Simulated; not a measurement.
Runs of the program on ScF3. Symmetry: Pm-3m, No. 221, cubic system. The conventional cell has a = 4.012 Å, b = 4.012 Å, c = 4.012 Å, α = 90.00°, β = 90.00°, γ = 90.00°. Sc (site symmetry m-3m) has 6 F at 2.01 Å as nearest neighbours. F (site symmetry 4/mmm) has 2 Sc at 2.01 Å as nearest neighbours.

| task | level | cell | k mesh | smearing | points for each segment of the path | gap on the mesh (eV) | pressure (GPa) | relaxed volume (Å³/atom) |
| --- | --- | --- | --- | --- | --- | --- | --- | --- |
| relaxation of cell and atoms | BLYP | relaxed | 7 × 7 × 7 | fermi-dirac 0.05 eV | - | 6.08 | 0.0 | (b) |
| relaxation of cell and atoms | revPBE+D4 | relaxed | 7 × 7 × 7 | fermi-dirac 0.05 eV | - | 6.21 | 0.0 | (a) |
| relaxation of cell and atoms | revPBE | relaxed | 7 × 7 × 7 | fermi-dirac 0.05 eV | - | 6.08 | 0.0 | 17.18 |
| relaxation of cell and atoms | revPBE+D3(BJ) | relaxed | 7 × 7 × 7 | fermi-dirac 0.05 eV | - | 6.20 | 0.0 | 16.82 |
| phonons | LDA | as given | 5 × 5 × 5 | fixed | - | 6.27 | - | - |
| band structure | BLYP | as given | 7 × 7 × 7 | fermi-dirac 0.05 eV | 14 | (c) | 5.4 | - |

Alike in all rows: potentials or basis built-in PAW; no spin polarisation; cutoff (eV) 420.

Estimate the missing entries.

(a) 16.78; (b) 17.07; (c) 6.38.

Caveats: the PAW data sets come from PBE, with cores solved anew for the run's functional, which leaves a small shift of forces and pressure; odd divisions of the mesh miss points on the zone boundary, where band edges often lie, so the gap on the mesh can be too wide (some runs); the plane-wave basis is chosen anew once the cell has moved, so the energies of steps on either side of that aren't comparable (some runs).

A k mesh can miss the band edges.

Runs at the PBE level aren't shown here.

Wall time of the runs: BLYP band structure (4 atoms), 2.5 s; revPBE cell relaxation (4 atoms), 7.9 s; revPBE+D3(BJ) cell relaxation (4 atoms), 8.6 s; revPBE+D4 cell relaxation (4 atoms), 9.1 s; BLYP cell relaxation (4 atoms), 11 s; LDA phonon run, 30 s. They ran on 2 threads of Intel Xeon at 2.7 GHz. Launch command: `dft run input.yaml --threads 2 --pin off --max-ram 5632MiB --backend cpu --events-out ev --progress --plain --runs-dir out`. This isn't a like-for-like benchmark. The hosts were shared, so the times are rough. The program was a development build.
